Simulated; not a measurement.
What does this script print? It uses the DFT code, driven from Python.

`tlcl.py`
```python
'''What the engine would do for TlCl, without solving.'''

from dataclasses import dataclass

import dft as az


@dataclass
class Settings:
    kgrid: tuple[int, ...] = (5, 5, 5)
    smearing: str = 'Fixed'


cfg = Settings()


def main() -> None:
    lattice = az.Lattice.of(
        [0.0, 3.219551, 3.219551],
        [3.219551, 0.0, 3.219551],
        [3.219551, 3.219551, 0.0],
    )
    sites = [
        ('Tl', [0.0, 0.0, 0.0]),
        ('Cl', [0.5, 0.5, 0.5]),
    ]
    cell = az.Crystal(lattice=lattice)
    for symbol, position in sites:
        cell = cell.atom(symbol, position)

    setup = cell.calculation().functional(az.Functional.LDA).kpoints(*cfg.kgrid).occupations(cfg.smearing)
    session = setup.session()
    print('features:', ', '.join(session.active_features))
    print('SCF threshold (eV):', session.dr2_threshold)
    planned = session.plan(dry_run=True)
    told = planned.describe()
    for name in ('ecut_ev', 'ecutrho_ev', 'n_bands', 'nominal_top_band', 'n_pw_range', 'fft_dense', 'fft_smooth', 'n_sym_ops', 'cell_volume_ang3'):
        print(f'{name:18s} {told[name]}')
    for notice in planned.prep()['deck_notices']:
        print('resolved:', notice['kind'])


if __name__ == '__main__':
    main()
```

```console
$ python tlcl.py
DeckWarning: basis.ecutwfc = 420 eV, auto-derived from the records' recommended cutoffs: set by Tl (normal level)
features: AnyPaw, Paw, LdaXc, StepOccupations
SCF threshold (eV): 1e-07
ecut_ev            420.0
ecutrho_ev         1680.0
n_bands            14
nominal_top_band   10
n_pw_range         [1291, 1326]
fft_dense          [32, 32, 32]
fft_smooth         [30, 30, 32]
n_sym_ops          48
cell_volume_ang3   66.74456742515028
resolved: cutoff_auto_derived
resolved: cutoff_auto_derived
resolved: n_bands_auto_derived
resolved: mixing_algorithm_auto_resolved
resolved: check_enabled
```
(Warnings from the package without file and line.)

The structure comes from a database and needn't be a stable phase.

The run behind this (2 atoms in its input) took 0.5 s (wall time) on one thread of Arm Neoverse V2. The host was shared with other jobs. The program was a development build.
